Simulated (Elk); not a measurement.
Runs of Elk 11.2.3 (patched build) on TaN. It takes space group Fm-3m (No. 225, cubic). The conventional cell has a = 4.423 Å, b = 4.423 Å, c = 4.423 Å, α = 90.00°, β = 90.00°, γ = 90.00°. Ta (site symmetry m-3m) has 6 N at 2.21 Å as nearest neighbours. N (site symmetry m-3m) is surrounded by 6 Ta at 2.21 Å. The cell comes from a database or a generator and needn't be the stable form of this composition.

```csv
task,level,potentials or basis,k mesh,smearing,muffin-tin radii,gmaxvr,lmaxapw,nxlo,lorbcnd,rgkmax,gap on the mesh (eV),V0 of scaled cells (Å³/atom),B0 (GPa)
equation of state,PBE,APW+lo converged,10 × 10 × 10,fermi-dirac 0.05 eV,"N 1.53, Ta 2.38 bohr",20,10,2,yes,10,-,10.77,327
density of states,OLYP,APW+lo,7 × 7 × 7,fermi-dirac 0.027211 eV,"Ta 2.43, N 1.56 bohr",14,9,-,-,8,none,-,-
equation of state,LDA,APW+lo converged,10 × 10 × 10,fermi-dirac 0.05 eV,"N 1.53, Ta 2.38 bohr",20,10,2,yes,10,-,(a),373
equation of state,PBEsol,APW+lo converged,10 × 10 × 10,fermi-dirac 0.05 eV,"Ta 2.38, N 1.53 bohr",20,10,2,yes,10,-,10.47,(b)
single point,PBE,APW+lo,10 × 10 × 10,fermi-dirac 0.05 eV,"N 1.53, Ta 2.38 bohr",14,9,-,-,8,none,-,-
```

Alike in all rows: no spin polarisation; cell as given.

Problem. Estimate the missing entries.

Solution. (a) 10.27; (b) 354.

A k mesh can miss the band edges, and the runs leave out spin-orbit coupling on Ta.

A gap of «none» marks a metal or a gap under the smearing width.

Not every run made on this cell is shown here.

Cost: 5 timed runs behind this (inputs of 2 atoms) needed 8.8 s to 6.6 min of wall time each (median 3.9 min), on 2 to 4 threads of various AMD EPYC and Arm Neoverse processors. Among them: PBE single point (2 runs), 12 s to 3.9 min each on 4 threads; LDA equation of state, 5.7 min on 2 threads; PBEsol single point, 6.6 min on 2 threads. This isn't a like-for-like benchmark. The hosts were shared with other jobs, which can slow a run.
